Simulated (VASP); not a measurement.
Crystal: La3Te4.

```
CELL_PARAMETERS angstrom
-4.80950 4.80950 4.80950
4.80950 -4.80950 4.80950
4.80950 4.80950 -4.80950
ATOMIC_POSITIONS crystal
La 0.25000 0.62500 0.37500
La 0.37500 0.25000 0.62500
La 0.75000 0.87500 0.12500
La 0.12500 0.75000 0.87500
La 0.62500 0.37500 0.25000
La 0.87500 0.12500 0.75000
Te 0.16600 0.16600 0.16600
Te 0.83400 0.50000 0.00000
Te 0.50000 0.00000 0.33400
Te 0.00000 0.83400 0.50000
Te 0.33400 0.50000 0.00000
Te 0.66600 0.66600 0.66600
Te 0.00000 0.33400 0.50000
Te 0.50000 0.00000 0.83400
```

| Quantity | Value |
| --- | --- |
| Program | VASP 6.6.1 |
| Task | relaxation of cell and atoms |
| Functional | PBEsol |
| Potentials or basis | VASP PAW PBE potentials, release 64 (La, Te) |
| Cutoff | 600 eV |
| k mesh | 6 × 6 × 6 |
| Occupations | methfessel-paxton, width 0.1 eV |
| Spin | no spin polarisation |

At the start: pressure -1.8 GPa; volume 31.79 Å³/atom.

Where does the relaxation end?

Over 8 steps the energy falls by 17.3 meV/atom and the volume is 30.84 Å³/atom (-3.0 %); space group I-43d (No. 220, to 0.05 Å).

The path:
```
step  energy change (eV)  largest force (eV/Å)  pressure (GPa)  volume (Å³)
   1              0.0000                0.4090           -1.85       445.00
   2             -0.1091                0.3334            1.31       421.78
   3             -0.1265                0.3575            0.39       427.85
   4             -0.1767                0.2666            0.31       428.43
   5             -0.2412                0.0010            0.22       430.14
   6             -0.2413                0.0057            0.22       430.19
   7             -0.2396                0.0127           -0.35       434.21
   8             -0.2423                0.0013           -0.01       431.75
```

Final structure:
```
La Te
1.0
    -4.76127    4.76127    4.76127
     4.76127   -4.76127    4.76127
     4.76127    4.76127   -4.76127
La Te
6 8
Direct
  0.25000 0.62500 0.37500
  0.37500 0.25000 0.62500
  0.75000 0.87500 0.12500
  0.12500 0.75000 0.87500
  0.62500 0.37500 0.25000
  0.87500 0.12500 0.75000
  0.15472 0.15472 0.15472
  0.84528 0.50000 0.00000
  0.50000 0.00000 0.34528
  0.00000 0.84528 0.50000
  0.34528 0.50000 0.00000
  0.65472 0.65472 0.65472
  0.00000 0.34528 0.50000
  0.50000 0.00000 0.84528
```

Caveat: the PAW data sets were made with another functional, which shifts forces and pressure a little.

Time and hardware: the PBEsol cell relaxation behind this (14 atoms in its input) took 58 min (wall time) on 4 MPI ranks of Intel Xeon Platinum 8259CL (Skylake/Cascade Lake). Command: `mpirun -np 4 vasp_std > vasp.out`. The host was shared with other jobs, which can slow a run.
